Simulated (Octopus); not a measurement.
KI:

```
I K
1.0
     4.29120    0.00000    0.00000
     0.00000    4.29120    0.00000
     0.00000    0.00000    4.29120
I K
1 1
Direct
  0.50000 0.50000 0.50000
  0.00000 0.00000 0.00000
```

Measurements of this composition are mostly on another form, of space group No. 225.

```yaml
Program: Octopus 16.4
Task: single point
Functional: PBE
Potentials_or_basis: pseudodojo_pbe (PseudoDojo 0.5, PBE)
Grid_spacing: 0.126 Å
k_mesh: 6 × 6 × 6
Occupations: fermi-dirac, width 0.05 eV
Spin: no spin polarisation
```

On this cell: largest force zero by symmetry; band gap on the k mesh 3.33 eV, indirect (least direct gap 3.69 eV).

The same run follows on a disturbed copy (atoms moved at random, drawn with an rms of 0.05 Å):

```
I K
1.0
     4.29120    0.00000    0.00000
     0.00000    4.29120    0.00000
     0.00000    0.00000    4.29120
I K
1 1
Cartesian
  2.1775 2.0889 2.1142
  0.0077 0.0297 0.0412
```

What does the disturbed cell give?

The energy moves by +1.7 meV/atom; largest force 0.067 eV/Å; band gap on the k mesh 3.33 eV, indirect (least direct gap 3.69 eV).

Forces in eV/Å, atoms in the order of the input:
```
I   -0.014  0.050  0.042
K    0.014 -0.050 -0.042
```

Caveats: spin-orbit coupling is left out, which moves the levels of the heavy elements.

A k mesh can miss the band edges.

Time and hardware: of two timed runs behind this (PBE single point; inputs of 2 atoms), the shorter took 3.6 min of wall time and the longer 19 min, on one thread of Arm Neoverse V2. Launch command: `OMP_NUM_THREADS=1 octopus > out.log`. The hosts were shared with other jobs, which can slow a run.
